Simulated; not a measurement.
Input and command of a calculation (plane waves; scalar-relativistic PAW potentials unless the input names others):

```yaml
crystal:
  lattice:
    - [7.4099833749, 1.0e-10, 0.0]
    - [-3.7049916875, 6.4172338442, 0.0]
    - [0.0, 0.0, 5.0335266461]
  atoms:
    - { symbol: Pt, position: [0.1705882814, 0.3411765627, 0.0046322563] }
    - { symbol: Pt, position: [0.1705882814, 0.8294117186, 0.0046322563] }
    - { symbol: Pt, position: [0.6666666667, 0.3333333333, -0.0170804707] }
    - { symbol: Pt, position: [0.6588234373, 0.8294117186, 0.0046322563] }
    - { symbol: Se, position: [0.4991482489, 0.5008517511, 0.7299243352] }
    - { symbol: Se, position: [0.4991482489, -0.0017035022, 0.7299243352] }
    - { symbol: Se, position: [0.0017035022, 0.5008517511, 0.7299243352] }
    - { symbol: Se, position: [0.0, 0.0, 0.766805943] }
    - { symbol: S, position: [0.3527041124, 0.1763520562, 0.2443466309] }
    - { symbol: S, position: [0.3333333333, 0.6666666667, 0.2350442225] }
    - { symbol: S, position: [0.8236479438, 0.1763520562, 0.2443466309] }
    - { symbol: S, position: [0.8236479438, 0.6472958876, 0.2443466309] }
    - { symbol: Li, position: [0.0, 0.0, 0.3007428604] }
basis:
  ecutwfc: 420
  xc_grid: 4
kpoints:
  mp_grid: { grid: [6, 6, 6] }
hamiltonian:
  xc: pbe
  dispersion: d3bj
scf:
  occupations: { method: gaussian, width: 0.1 }
output:
  forces: true
  eigenvalues: true
  stress: true
```

```bash
dft run input.yaml --threads 2 --pin off --max-ram 5120MiB --backend cpu --events-out ev --progress --plain --runs-dir out
```

Abridged log:
```
Pseudopotentials: kind: paw
Pseudopotential: Pt, paw, valence charge 18, recommended cutoff 420 eV (normal)
Pseudopotential: Se, paw, valence charge 16, recommended cutoff 420 eV (normal)
Pseudopotential: S, paw, valence charge 6, recommended cutoff 420 eV (normal)
Pseudopotential: Li, paw, valence charge 3, recommended cutoff 420 eV (normal)
Functional definition: PBE
Crystal: 13 atoms, lattice volume = 239.352 Å³
Basis set: ecut = 420 eV, 4637 PW (Γ), exchange–correlation on 200×200×144 points (64 copies of the dense FFT grid, shifted against one another)
Bands: 98, of which v1, the nominal top of the filled ones, is band 82 counted from 1 (81 counted from 0)
Symmetry: 6 space group operations
Space group: P3m1 (ITA 156), of the structure as read, at distance tolerance 6.2e-5 Å
k-points: 34 of 216 (time reversal used)
Initial density: superposition of atomic densities (neutral atoms: chi_scale 0, normalization atom), corrected by the library's trained network
Initial wavefunctions: pseudopotential atomic-orbital guess
Functional: x = pbe(κ = 0.804, μ = 0.21951497), c = pbe(β = 0.06672455)
SCF iter   1: F=—  HF=-75791.851275 eV  |F-HF|=—  |Δ(HF+E_count)|=         —  Δρ=2.80e-3  dr2=2.51e-2  ethr=1.77e-3  ⟨swp⟩=5.4  Hψ=11813  notcnv=0  defer=73
SCF iter   2: F=—  HF=-75791.853045 eV  |F-HF|=—  |Δ(HF+E_count)|=   1.77e-3  Δρ=1.05e-3  dr2=5.70e-3  ethr=1.54e-5  ⟨swp⟩=2.0  Hψ=5359  notcnv=0  defer=89
SCF iter   3: F=—  HF=-75791.851824 eV  |F-HF|=—  |Δ(HF+E_count)|=   1.22e-3  Δρ=2.79e-4  dr2=3.50e-4  ethr=3.49e-6  ⟨swp⟩=2.0  Hψ=4549  notcnv=0  defer=89
SCF iter   4: F=—  HF=-75791.851744 eV  |F-HF|=—  |Δ(HF+E_count)|=   7.94e-5  Δρ=6.32e-5  dr2=1.05e-5  ethr=2.14e-7  ⟨swp⟩=2.0  Hψ=4542  notcnv=0  defer=89
SCF iter   5: F=—  HF=-75791.851750 eV  |F-HF|=—  |Δ(HF+E_count)|=   6.19e-6  Δρ=2.01e-5  dr2=1.31e-6  ethr=6.44e-9  ⟨swp⟩=2.0  Hψ=4564  notcnv=0  defer=89
SCF iter   6: F=—  HF=-75791.851751 eV  |F-HF|=—  |Δ(HF+E_count)|=   4.26e-7  Δρ=7.22e-6  dr2=1.97e-7  ethr=8.02e-10  ⟨swp⟩=2.0  Hψ=4739  notcnv=0  defer=89
SCF iter   7: F=-75791.851751 eV  HF=-75791.851751 eV  |F-HF|=1.63e-9  |Δ(HF+E_count)|=   3.22e-8  Δρ=2.56e-6  dr2=1.89e-8  ethr=6.13e-11  ⟨swp⟩=10.7  Hψ=14387  notcnv=0
SCF 1 converged in 7 iterations: F = -75791.851751 eV  dr2 = 1.89e-8
SCF converged after 7 iterations
Free energy (F): -75791.851751 eV
Harris-Foulkes:  -75791.851751 eV  (|F-HF|=1.63e-9)
Internal energy: -75791.826343 eV  (E = F + TS)
E sigma→0 (E₀):  -75791.839047 eV
Entropy (-TS):   -0.025407 eV (-1.954 meV/atom)
Fermi energy:    12.270352 eV
  E_disp       = -5.760712  (pairwise vdW)
--- Forces (eV/Å), atoms counted from 1 ---
  atom   1  Pt     0.00000000    -0.00531454    -0.00180649
  atom   2  Pt    -0.00460253     0.00265727    -0.00180649
  atom   3  Pt     0.00000000     0.00000000    -0.00029355
  atom   4  Pt     0.00460253     0.00265727    -0.00180649
  atom   5  Se    -0.00132835     0.00076692    -0.00356065
  atom   6  Se     0.00000000    -0.00153385    -0.00356065
  atom   7  Se     0.00132835     0.00076692    -0.00356065
  atom   8  Se     0.00000000     0.00000000     0.01427923
  atom   9  S     -0.00418420    -0.00241575    -0.00668951
  atom  10  S      0.00000000     0.00000000     0.01404089
  atom  11  S      0.00418420    -0.00241575    -0.00668951
  atom  12  S      0.00000000     0.00483149    -0.00668951
  atom  13  Li     0.00000000     0.00000000     0.00814850
--- Stress (GPa, compression-positive) ---
       -0.015198       0.000000       0.000000
        0.000000      -0.015198       0.000000
        0.000000       0.000000       0.013327
  P = ⅓ Tr σ = -0.0057 GPa (-0.057 kbar)
```

Apart from outputs, empty bands and the relaxation, which only the reference makes, the input differs from a reference run on usual settings in basis.xc_grid: not typed → 4. The reference, at the same geometry, ended its own course with pressure -0.01 GPa, largest force 0.014 eV/Å, no gap on the mesh. This run converged in 7 SCF iterations with an energy at zero smearing within 0.01 meV/atom of the reference's, pressure -0.01 GPa, largest force 0.014 eV/Å, no gap on the mesh.

Time: 20 s on 2 threads of AMD EPYC 9R14 (Zen 4) (shared host), peak memory 1.1 GiB.